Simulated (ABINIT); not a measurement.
# Ag (Fm-3m) in ABINIT: a series of runs

Aim: see how the results for Ag move with the level of theory and the settings. Levels: PBEsol, OLYP, LDA, PBE, rPW86PBE. Tasks: equation of state, band structure.

Program: ABINIT 10.8.3 (patched build). These are calculated values, not measurements. Logs are shortened: lines on timing, memory, paths and dates and some standing lists are left out, and cuts for length are marked. The log counts tension as positive stress, the text compression.

## (1) The structure

Symmetry: Fm-3m, No. 225, cubic system. The conventional cell has a = 4.085 Å, b = 4.085 Å, c = 4.085 Å, α = 90.00°, β = 90.00°, γ = 90.00°. Around Ag (site symmetry m-3m) lie 12 Ag at 2.89 Å.

## (2) Equation of state, PBEsol

Contents of run.abi:

```
ndtset 7
getwfk -1
scalecart1 3*0.9795861087
scalecart2 3*0.9864848297
scalecart3 3*0.9932883884
scalecart4 3*1.0000000000
scalecart5 3*1.0066227096
scalecart6 3*1.0131594038
scalecart7 3*1.0196128224

pp_dirpath "./"
pseudos "Ag.GGA_PBE-JTH.xml"

acell 5.4592009917 5.4592009917 5.4592009917
rprim
     0.0000000000     0.7071067812     0.7071067812
     0.7071067812     0.0000000000     0.7071067812
     0.7071067812     0.7071067812     0.0000000000
ntypat 1
znucl 47
natom 1
typat 1
xred
     0.0000000000     0.0000000000     0.0000000000

ecut 17.0
pawecutdg 34.0

kptopt 1
ngkpt 11 11 11
nshiftk 1
shiftk 0.0 0.0 0.0

ixc -116133

nband 10
occopt 3
tsmear 0.05 eV

nstep 100
tolvrs 1.0e-9

iomode 3
prtwf 1
prtden 0
prteig 0
prtebands 0
enunit 1
```

Potentials or basis: JTH PAW PBE v2.0.

Run with:

```
> abinit run.abi > log 2>&1
```

run.abo:

```text
.Version 10.8.3 of ABINIT
 DATASET    1 : space group Fm -3 m (#225); Bravais cF (face-center cubic)
================================================================================
 Values of the parameters that define the memory need for DATASET  1.
     intxc =       0    ionmov =       0      iscf =      17    lmnmax =      18
     lnmax =       6     mgfft =      20  mpssoang =       3    mqgrid =    3001
     natom =       1  nloc_mem =       2    nspden =       1   nspinor =       1
    nsppol =       1      nsym =      48    n1xccc =       1    ntypat =       1
    occopt =       3   xclevel =       2
       mpw =         375          nfft =        8000          nkpt =          56
 PAW method is used; the additional fine FFT grid is defined by:
   mgfftf=        30    nfftf =     27000
================================================================================
================================================================================
[... 71 lines left out ...]
 DATASET    7 : space group Fm -3 m (#225); Bravais cF (face-center cubic)
================================================================================
 Values of the parameters that define the memory need for DATASET  7.
     intxc =       0    ionmov =       0      iscf =      17    lmnmax =      18
     lnmax =       6     mgfft =      24  mpssoang =       3    mqgrid =    3001
     natom =       1  nloc_mem =       2    nspden =       1   nspinor =       1
    nsppol =       1      nsym =      48    n1xccc =       1    ntypat =       1
    occopt =       3   xclevel =       2
       mpw =         420          nfft =       13824          nkpt =          56
 PAW method is used; the additional fine FFT grid is defined by:
   mgfftf=        30    nfftf =     27000
================================================================================
================================================================================

--------------------------------------------------------------------------------
------------- Echo of variables that govern the present computation ------------
--------------------------------------------------------------------------------
 -outvars: echo values of preprocessed input variables --------
            acell      5.4592009917E+00  5.4592009917E+00  5.4592009917E+00 Bohr
              amu      1.07868200E+02
             ecut      1.70000000E+01 Hartree
           enunit           1
           getwfk          -1
                       outvar_i_n : Printing only first  50 k-points.
              ixc     -116133
           jdtset        1    2    3    4    5    6    7
                       outvar_i_n : Printing only first  50 k-points.
         kptrlatt       11    0    0      0   11    0      0    0   11
          kptrlen1     5.88253320E+01
          kptrlen2     5.92396086E+01
          kptrlen3     5.96481705E+01
          kptrlen4     6.00512109E+01
          kptrlen5     6.04489126E+01
          kptrlen6     6.08414490E+01
          kptrlen7     6.12289846E+01
            natom           1
            nband          10
           ndtset           7
            ngfft1         20      20      20
            ngfft2         20      20      20
            ngfft3         24      24      24
            ngfft4         24      24      24
            ngfft5         24      24      24
            ngfft6         24      24      24
            ngfft7         24      24      24
          ngfftdg          30      30      30
             nkpt          56
            nstep         100
             nsym          48
           ntypat           1
                       prtocc : prtvol=0, do not print more k-points.
           occopt           3
        pawecutdg      3.40000000E+01 Hartree
         pawxcdev           0
           prtden           0
        prtebands           0
           prteig           0
            rprim1     0.0000000000E+00  6.9267198023E-01  6.9267198023E-01
                       6.9267198023E-01  0.0000000000E+00  6.9267198023E-01
                       6.9267198023E-01  6.9267198023E-01  0.0000000000E+00
            rprim2     0.0000000000E+00  6.9755011263E-01  6.9755011263E-01
                       6.9755011263E-01  0.0000000000E+00  6.9755011263E-01
                       6.9755011263E-01  6.9755011263E-01  0.0000000000E+00
            rprim3     0.0000000000E+00  7.0236095512E-01  7.0236095512E-01
                       7.0236095512E-01  0.0000000000E+00  7.0236095512E-01
                       7.0236095512E-01  7.0236095512E-01  0.0000000000E+00
            rprim4     0.0000000000E+00  7.0710678120E-01  7.0710678120E-01
                       7.0710678120E-01  0.0000000000E+00  7.0710678120E-01
                       7.0710678120E-01  7.0710678120E-01  0.0000000000E+00
            rprim5     0.0000000000E+00  7.1178974407E-01  7.1178974407E-01
                       7.1178974407E-01  0.0000000000E+00  7.1178974407E-01
                       7.1178974407E-01  7.1178974407E-01  0.0000000000E+00
            rprim6     0.0000000000E+00  7.1641188486E-01  7.1641188486E-01
                       7.1641188486E-01  0.0000000000E+00  7.1641188486E-01
                       7.1641188486E-01  7.1641188486E-01  0.0000000000E+00
            rprim7     0.0000000000E+00  7.2097514092E-01  7.2097514092E-01
                       7.2097514092E-01  0.0000000000E+00  7.2097514092E-01
                       7.2097514092E-01  7.2097514092E-01  0.0000000000E+00
          spgroup         225
           tolvrs      1.00000000E-09
           tsmear      1.83746611E-03 Hartree
            typat      1
           useylm           1
                       outvars : Printing only first  50 k-points.
            znucl       47.00000

================================================================================

 chkinp: Checking input parameters for consistency, jdtset=   1.

 chkinp: Checking input parameters for consistency, jdtset=   2.
[... 36 lines left out ...]
 getcut: wavevector=  0.0000  0.0000  0.0000  ngfft=  30  30  30
         ecut(hartree)=     34.000   => boxcut(ratio)=   2.13957

--- Pseudopotential description ------------------------------------------------
- pspini: atom type   1  psp file is ./Ag.GGA_PBE-JTH.xml
 Pseudopotential format is: paw10
 basis_size (lnmax)=  6 (lmn_size= 18), orbitals=   0   0   1   1   2   2
 Spheres core radius: rc_sph= 2.51516130
 Shapefunction is BESSEL type: shapef(r,l)=aa(1,l)*jl(q(1,l)*r)+aa(2,l)*jl(q(2,l)*r)
 Radius for shape functions =  2.20290272
 Compensation charge density is not taken into account in XC energy/potential

   4.44827459E+02                                ecore*ucvol(ha*bohr**3)
--------------------------------------------------------------------------------

[... 323 lines left out ...]
 getcut: wavevector=  0.0000  0.0000  0.0000  ngfft=  24  24  24
         ecut(hartree)=     17.000   => boxcut(ratio)=   2.38461

 getcut : COMMENT -
  Note that boxcut > 2.2 ; recall that boxcut=Gcut(box)/Gcut(sphere) = 2
  is sufficient for exact treatment of convolution.
  Such a large boxcut is a waste : you could raise ecut
  e.g. ecut=   24.167034 Hartrees makes boxcut=2

 Fine grid specifications (used for densities):

 getcut: wavevector=  0.0000  0.0000  0.0000  ngfft=  30  30  30
         ecut(hartree)=     34.000   => boxcut(ratio)=   2.11006
--------------------------------------------------------------------------------
[... 158 lines left out ...]
 getcut: wavevector=  0.0000  0.0000  0.0000  ngfft=  24  24  24
         ecut(hartree)=     17.000   => boxcut(ratio)=   2.36860

 getcut : COMMENT -
  Note that boxcut > 2.2 ; recall that boxcut=Gcut(box)/Gcut(sphere) = 2
  is sufficient for exact treatment of convolution.
  Such a large boxcut is a waste : you could raise ecut
  e.g. ecut=   23.843723 Hartrees makes boxcut=2

 Fine grid specifications (used for densities):

 getcut: wavevector=  0.0000  0.0000  0.0000  ngfft=  30  30  30
         ecut(hartree)=     34.000   => boxcut(ratio)=   2.09590
--------------------------------------------------------------------------------
[... 158 lines left out ...]
 getcut: wavevector=  0.0000  0.0000  0.0000  ngfft=  24  24  24
         ecut(hartree)=     17.000   => boxcut(ratio)=   2.35302

 getcut : COMMENT -
  Note that boxcut > 2.2 ; recall that boxcut=Gcut(box)/Gcut(sphere) = 2
  is sufficient for exact treatment of convolution.
  Such a large boxcut is a waste : you could raise ecut
  e.g. ecut=   23.531013 Hartrees makes boxcut=2

 Fine grid specifications (used for densities):

 getcut: wavevector=  0.0000  0.0000  0.0000  ngfft=  30  30  30
         ecut(hartree)=     34.000   => boxcut(ratio)=   2.08211
--------------------------------------------------------------------------------
[... 158 lines left out ...]
 getcut: wavevector=  0.0000  0.0000  0.0000  ngfft=  24  24  24
         ecut(hartree)=     17.000   => boxcut(ratio)=   2.33784

 getcut : COMMENT -
  Note that boxcut > 2.2 ; recall that boxcut=Gcut(box)/Gcut(sphere) = 2
  is sufficient for exact treatment of convolution.
  Such a large boxcut is a waste : you could raise ecut
  e.g. ecut=   23.228358 Hartrees makes boxcut=2

 Fine grid specifications (used for densities):

 getcut: wavevector=  0.0000  0.0000  0.0000  ngfft=  30  30  30
         ecut(hartree)=     34.000   => boxcut(ratio)=   2.06867
--------------------------------------------------------------------------------
[... 158 lines left out ...]
 getcut: wavevector=  0.0000  0.0000  0.0000  ngfft=  24  24  24
         ecut(hartree)=     17.000   => boxcut(ratio)=   2.32304

 getcut : COMMENT -
  Note that boxcut > 2.2 ; recall that boxcut=Gcut(box)/Gcut(sphere) = 2
  is sufficient for exact treatment of convolution.
  Such a large boxcut is a waste : you could raise ecut
  e.g. ecut=   22.935251 Hartrees makes boxcut=2

 Fine grid specifications (used for densities):

 getcut: wavevector=  0.0000  0.0000  0.0000  ngfft=  30  30  30
         ecut(hartree)=     34.000   => boxcut(ratio)=   2.05558
--------------------------------------------------------------------------------
[... 131 lines left out ...]
-Cartesian components of stress tensor (GPa)         [Pressure= -7.7896E+00 GPa]
- sigma(1 1)=  7.78963918E+00  sigma(3 2)=  0.00000000E+00
- sigma(2 2)=  7.78963918E+00  sigma(3 1)=  0.00000000E+00
- sigma(3 3)=  7.78963918E+00  sigma(2 1)=  0.00000000E+00

== END DATASET(S) ==============================================================
================================================================================

 -outvars: echo values of variables after computation  --------
            acell      5.4592009917E+00  5.4592009917E+00  5.4592009917E+00 Bohr
           etotal1    -3.8232458335E+01
           etotal2    -3.8232731926E+01
           etotal3    -3.8232791147E+01
           etotal4    -3.8232664423E+01
           etotal5    -3.8232375923E+01
           etotal6    -3.8231949264E+01
           etotal7    -3.8231403248E+01
            fcart1    -0.0000000000E+00 -0.0000000000E+00 -0.0000000000E+00
            fcart2    -0.0000000000E+00 -0.0000000000E+00 -0.0000000000E+00
            fcart3    -0.0000000000E+00 -0.0000000000E+00 -0.0000000000E+00
            fcart4    -0.0000000000E+00 -0.0000000000E+00 -0.0000000000E+00
            fcart5    -0.0000000000E+00 -0.0000000000E+00 -0.0000000000E+00
            fcart6    -0.0000000000E+00 -0.0000000000E+00 -0.0000000000E+00
            fcart7    -0.0000000000E+00 -0.0000000000E+00 -0.0000000000E+00
            rprim1     0.0000000000E+00  6.9267198023E-01  6.9267198023E-01
                       6.9267198023E-01  0.0000000000E+00  6.9267198023E-01
                       6.9267198023E-01  6.9267198023E-01  0.0000000000E+00
[... 17 lines left out ...]
                       7.2097514092E-01  7.2097514092E-01  0.0000000000E+00
           strten1    -1.6522925370E-04 -1.6522925370E-04 -1.6522925370E-04
                       0.0000000000E+00  0.0000000000E+00  0.0000000000E+00
           strten2    -6.5501691705E-05 -6.5501691705E-05 -6.5501691705E-05
                       0.0000000000E+00  0.0000000000E+00  0.0000000000E+00
           strten3     2.1164569318E-05  2.1164569318E-05  2.1164569318E-05
                       0.0000000000E+00  0.0000000000E+00  0.0000000000E+00
           strten4     9.6316933846E-05  9.6316933846E-05  9.6316933846E-05
                       0.0000000000E+00  0.0000000000E+00  0.0000000000E+00
           strten5     1.6116076253E-04  1.6116076253E-04  1.6116076253E-04
                       0.0000000000E+00  0.0000000000E+00  0.0000000000E+00
           strten6     2.1687254640E-04  2.1687254640E-04  2.1687254640E-04
                       0.0000000000E+00  0.0000000000E+00  0.0000000000E+00
           strten7     2.6476445417E-04  2.6476445417E-04  2.6476445417E-04
                       0.0000000000E+00  0.0000000000E+00  0.0000000000E+00
 Calculation completed.
```

It took 37 s on 1 thread of Arm Neoverse V2, shared host; peak memory 0.13 GiB.

Results:

* Equilibrium volume: 16.64 Å³/atom
* Bulk modulus: 119 GPa
* Pressure derivative of the bulk modulus: 6.1

Energy against volume, from the lowest point:
```
volume (Å³/atom)  energy (meV/atom)
          16.025               9.06
          16.366               1.61
          16.707               0.00
          17.048               3.45
          17.389              11.30
          17.730              22.91
          18.071              37.77
```

Caveat: pressures at fixed basis lie under the slope of the energies; the PAW data sets were made with another functional, which shifts forces and pressure a little.

## (3) Equation of state, OLYP

Contents of run.abi:

```
# Datasets: one volume each
ndtset 7
getwfk -1
scalecart1 3*0.9795861087
scalecart2 3*0.9864848297
scalecart3 3*0.9932883884
scalecart4 3*1.0000000000
scalecart5 3*1.0066227096
scalecart6 3*1.0131594038
scalecart7 3*1.0196128224

# Pseudopotentials
pp_dirpath "./"
pseudos "Ag.GGA_PBE-JTH.xml"

# Structure
acell 3*1.0 Angstrom
rprim
     0.0000000000     2.0427500000     2.0427500000
     2.0427500000     0.0000000000     2.0427500000
     2.0427500000     2.0427500000     0.0000000000
ntypat 1
znucl 47
natom 1
typat 1
xred
     0.0000000000     0.0000000000     0.0000000000

# Plane-wave basis
ecut 17.0
pawecutdg 34.0

# k points
kptopt 1
ngkpt 11 11 11
nshiftk 1
shiftk 0.0 0.0 0.0

# Exchange and correlation
ixc -110131

# Bands and occupations
nband 10
occopt 3
tsmear 0.00183747

# SCF cycle
nstep 100
tolvrs 1.0e-9

# Output
iomode 3
prtwf 1
prtden 0
prteig 0
prtebands 0
enunit 2
```

Potentials or basis: JTH PAW PBE v2.0.

Run with:

```
> abinit run.abi > log 2>&1
```

Run time: 32 s. Hardware: 1 thread of Arm Neoverse V2, shared host; peak memory 0.13 GiB.

It converged, with:

* Equilibrium volume: 18.53 Å³/atom (rough: see the caveat)
* Bulk modulus: 62 GPa (rough)

Energy against volume, from the lowest point:
```csv
volume (Å³/atom),energy (meV/atom)
16.025,92.68
16.366,64.85
16.707,42.89
17.048,26.02
17.389,13.64
17.730,5.13
18.071,0.00
```

Caveat: pressures at fixed basis lie under the slope of the energies; the minimum lies near or beyond the end of the volumes run; the PAW data sets were made with another functional, which shifts forces and pressure a little.

(Continued in part 2 of 2.)
